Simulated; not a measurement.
Computed with DFT PBE, scalar-relativistic, plane waves, PAW.

Structure of SnPt3:

```yaml
crystal:
  lattice:
    - [4.06060, 0.00000, 0.00000]
    - [0.00000, 4.06060, 0.00000]
    - [0.00000, 0.00000, 4.06060]
  atoms:
    - { symbol: Sn, position: [0.00000, 0.00000, 0.00000] }
    - { symbol: Pt, position: [0.00000, 0.50000, 0.50000] }
    - { symbol: Pt, position: [0.50000, 0.00000, 0.50000] }
    - { symbol: Pt, position: [0.50000, 0.50000, 0.00000] }
```

Settings: cutoff 420 eV, Γ-centred mesh 10×10×10 on the computed 4-atom cell, Gaussian smearing of 0.10 eV; no spin polarisation.

Levels along Γ–X–M–Γ–R–X | R–M, in eV from the Fermi level, sorted by energy at each point. Points in fractions of the primitive reciprocal vectors: Γ (0.000 0.000 0.000), X (0.000 0.500 0.000), M (0.500 0.500 0.000), R (0.500 0.500 0.500).
```
point k (1/Å, with 2π) band 32  band 33  band 34  band 35  band 36  band 37  band 38
    Γ             0.000    -1.09    -0.39     0.12     0.12     0.12     2.65     5.96
    -             0.111    -1.05    -0.44     0.12     0.22     0.22     2.83     5.84
    -             0.221    -1.11    -0.59     0.12     0.58     0.58     3.02     5.89
    -             0.332    -1.22    -0.81     0.13     1.16     1.16     2.81     5.88
    -             0.442    -1.38    -0.98     0.13     1.88     1.88     2.42     5.83
    -             0.553    -1.71    -1.04     0.13     2.05     2.66     2.66     5.78
    -             0.663    -2.04    -1.06     0.13     1.81     3.41     3.41     5.68
    X             0.774    -2.19    -1.06     0.13     1.73     3.83     3.83     5.27
    -             0.884    -2.06    -1.09     0.02     1.62     3.88     3.90     4.33
    -             0.995    -1.77    -1.19    -0.27     1.38     3.21     4.00     4.13
    -             1.105    -1.53    -1.35    -0.65     1.12     2.22     4.18     4.50
    -             1.216    -1.61    -1.40    -1.05     0.95     1.50     4.41     4.99
    -             1.326    -1.98    -1.41    -1.39     0.87     1.09     4.66     5.56
    -             1.437    -1.95    -1.67    -1.44     0.86     0.91     4.90     6.14
    M             1.547    -1.94    -1.77    -1.47     0.87     0.87     5.00     6.45
    -             1.704    -1.97    -1.59    -1.41     0.87     0.96     4.84     5.84
    -             1.860    -1.94    -1.28    -1.20     0.86     1.39     4.68     4.73
    -             2.016    -1.65    -1.15    -0.79     0.82     2.27     3.42     4.99
    -             2.173    -1.20    -1.05    -0.42     0.72     2.22     3.19     5.58
    -             2.329    -1.01    -0.79    -0.12     0.54     1.16     3.54     5.76
    -             2.485    -1.02    -0.49     0.06     0.28     0.39     3.03     5.79
    Γ             2.642    -1.09    -0.39     0.12     0.12     0.12     2.65     5.96
    -             2.833    -0.96    -0.56     0.03     0.41     0.41     3.26     5.79
    -             3.024    -1.13    -0.89    -0.08     0.86     0.86     4.48     5.62
    -             3.216    -1.75    -0.88    -0.15     1.04     1.04     4.49     5.04
    -             3.407    -1.85    -0.87    -0.21     0.80     0.80     3.36     4.21
    -             3.599    -1.73    -0.86    -0.26     0.23     0.23     2.10     3.69
    -             3.790    -1.81    -0.83    -0.29    -0.21    -0.21     1.13     3.50
    R             3.982    -1.96    -0.56    -0.30    -0.30    -0.30     0.76     3.45
    -             4.138    -1.83    -0.80    -0.32    -0.26    -0.19     1.00     3.44
    -             4.294    -1.66    -1.11    -0.38     0.19     0.20     1.40     3.40
    -             4.450    -1.53    -1.52    -0.47     0.89     1.13     1.50     3.39
    -             4.607    -1.78    -1.52    -0.54     1.43     1.75     2.29     3.45
    -             4.763    -1.66    -1.39    -0.43     1.41     2.67     3.52     3.70
    -             4.919    -1.96    -1.13    -0.07     1.57     3.47     4.32     4.41
    X             5.076    -2.19    -1.06     0.13     1.73     3.83     3.83     5.27
    R             5.076    -1.96    -0.56    -0.30    -0.30    -0.30     0.76     3.45
    -             5.186    -1.87    -0.72    -0.35    -0.25    -0.25     0.89     3.51
    -             5.297    -1.71    -1.10    -0.50    -0.07    -0.07     1.28     3.70
    -             5.407    -1.59    -1.55    -0.73     0.21     0.21     1.89     4.07
    -             5.518    -1.94    -1.52    -1.02     0.50     0.50     2.65     4.67
    -             5.628    -1.95    -1.49    -1.34     0.71     0.71     3.52     5.50
    -             5.739    -1.95    -1.63    -1.47     0.83     0.83     4.43     6.51
    M             5.849    -1.94    -1.77    -1.47     0.87     0.87     5.00     6.45
```

Spin-orbit coupling is left out, which matters for the bands of heavy elements.

Time and hardware: a run of the PBE single point behind this (4 atoms in its input) needed 27 s (wall time) on one thread of Intel Xeon 6975P-C (Granite Rapids), with a peak memory of 0.5 GiB. Command: `dft run input.yaml --threads 1 --pin off --max-ram 2560MiB --backend cpu --events-out ev --progress --plain --runs-dir out`. The host was shared, so the time is rough. The program was a development build.
